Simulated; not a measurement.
## MnPd: single point with PBE

The system is MnPd.

```
Pd Mn
1.0
     2.87700    0.00000    0.00000
     0.00000    2.87700    0.00000
     0.00000    0.00000    3.58500
Pd Mn
1 1
Direct
  0.50000 0.50000 0.50000
  0.00000 0.00000 0.00000
```

```json
{
  "Program": "unnamed code",
  "Task": "single point",
  "Functional": "PBE",
  "Potentials or basis": "all-electron LAPW, scalar-relativistic",
  "Cutoff": "262 eV (chosen from the basis error)",
  "Basis error allowed": "0.001 eV/atom",
  "k mesh": "9 × 9 × 8",
  "Occupations": "fermi-dirac, width 0.05 eV",
  "Spin": "collinear spin, ferromagnetic start",
  "Starting moments": "[0.0, 5.5] μB"
}
```

The pressure is 3.0 GPa and the band gap on the k mesh is none (metal or under the smearing width). The net moment is 4.38 μB per cell, the absolute moment is 4.47 μB per cell and the site moments are Pd +0.35; Mn +3.98 μB.

Stress tensor (GPa, compression positive):
```
 4.72  0.00  0.00
 0.00  4.72  0.00
 0.00  0.00 -0.31
```

Levels at points of the mesh, in eV from the Fermi level:
Spin up:
| k point | band 20 | band 21 | band 22 | band 23 | band 24 | band 25 | band 26 | band 27 | band 28 | band 29 |
| --- | --- | --- | --- | --- | --- | --- | --- | --- | --- | --- |
| (0.00, 0.00, 0.00) | -2.21 | -1.45 | -0.80 | -0.53 | -0.53 | 3.83 | 10.34 | 10.34 | 10.79 | 16.35 |
| (0.00, 0.00, -0.50) | -1.98 | -1.98 | -1.81 | -1.71 | -1.56 | -1.51 | 15.00 | 15.47 | 15.47 | 15.48 |
Spin down:
```csv
k point,band 15,band 16,band 17,band 18,band 19,band 20,band 21,band 22,band 23,band 24
"(0.00, 0.00, 0.00)",-4.60,-4.47,-2.31,-2.31,-1.48,0.65,1.54,2.48,2.51,2.51
"(0.00, 0.00, -0.50)",-4.15,-4.09,-2.20,-2.20,-1.52,-1.35,-0.05,1.54,1.54,1.88
```

It took 65 s on 2 threads of Intel(R) Xeon(R) Processor @ 2.50GHz (Skylake/Cascade Lake), with other jobs on the host, peak memory 0.66 GiB.
